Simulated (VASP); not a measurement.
The system is ZnPt.

```xyz
2
Lattice="2.8640 0.0000 0.0000 0.0000 2.8640 0.0000 0.0000 0.0000 3.5100" Properties=species:S:1:pos:R:3 pbc="T T T"
Pt    0.0000    0.0000    0.0000
Zn    1.4320    1.4320    1.7550
```

Base run:

| Property | Result |
| --- | --- |
| Program | VASP 6.6.1 |
| Functional | BLYP |
| Potentials or basis | VASP PAW PBE potentials, release 64 (Pt, Zn) |
| Cutoff | 520 eV |
| k mesh | 9 × 9 × 8 |
| Occupations | fermi-dirac, width 0.05 eV |
| Spin | no spin polarisation |

Its results: pressure 14.0 GPa.

Q: After a change of settings the same cell gave: pressure -6.3 GPa. Which change was it?
A. functional from BLYP to TPSS; further incar settings from ALGO = Fast; EDIFF = 1e-07 to ALGO = Normal; EDIFF = 1e-07
B. functional from BLYP to SCAN; further incar settings from ALGO = Fast; EDIFF = 1e-07 to ALGO = Normal; EDIFF = 1e-07
C. functional from BLYP to revPBE
D. functional from BLYP to AM05

A: D.

AM05 binds more tightly than BLYP, so the same cell stands under less pressure.

Caveats: the PAW data sets were made with another functional, which shifts forces and pressure a little.

Runs at the PBE level aren't shown here.

Timing: 11 timed runs behind this (inputs of 2 atoms) took 2 to 9.4 min of wall time each (median 2.2 min), on one MPI rank of AMD EPYC 7571. For example: AM05 band structure, 2.1 min; revPBE band structure, 2.2 min; TPSS band structure, 9.1 min; SCAN band structure, 9.4 min. This isn't a like-for-like benchmark. The hosts were shared, so the times are rough.
